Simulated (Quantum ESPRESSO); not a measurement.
The system is ScB2.

```xyz
3
Lattice="3.1500 0.0000 0.0000 -1.5750 2.7280 0.0000 0.0000 0.0000 3.5200" Properties=species:S:1:pos:R:3 pbc="T T T"
Sc    0.0000    0.0000    0.0000
B     1.5750    0.9093    1.7600
B     0.0000    1.8187    1.7600
```

```yaml
Program: Quantum ESPRESSO 7.5
Task: single point
Functional: PBE
Potentials_or_basis: SSSP 1.3 efficiency PBE
Cutoff: 816 eV
Density_cutoff: 5987 eV
k_mesh: 10 × 10 × 8
Occupations: fermi-dirac, width 0.05 eV
Spin: no spin polarisation
```

On this cell: pressure -0.7 GPa; largest force under 0.003 eV/Å; band gap on the k mesh none (metal or under the smearing width).

The same run follows on a disturbed copy (atoms moved at random, drawn with an rms of 0.05 Å):

```xyz
3
Lattice="3.1500 0.0000 0.0000 -1.5750 2.7280 0.0000 0.0000 0.0000 3.5200" Properties=species:S:1:pos:R:3 pbc="T T T"
Sc    0.0351   -0.0196   -0.0256
B     1.4984    0.9396    1.7622
B     0.0528    1.8035    1.7156
```

Problem. What does the disturbed cell give?

Solution. The energy (extrapolated to zero smearing) moves by +47.6 meV/atom; pressure 0.9 GPa; largest force 2.144 eV/Å; band gap on the k mesh none (metal or under the smearing width).

Forces in eV/Å, atoms in the order of the input:
```
Sc  -0.402  0.224  0.049
B    1.921 -0.888 -0.342
B   -1.519  0.664  0.293
```

Stress tensor (GPa, compression positive):
```
 1.19  0.26 -0.03
 0.26  0.22 -0.03
-0.03 -0.03  1.33
```

Timing: of two timed runs behind this (PBE single point; inputs of 3 atoms), the shorter took 23 s of wall time and the longer 2 min, on one thread of Arm Neoverse V1. Launch command of the longer: `OMP_NUM_THREADS=1 pw.x -in pw.in > pw.out`. The hosts were shared, so the times are rough.
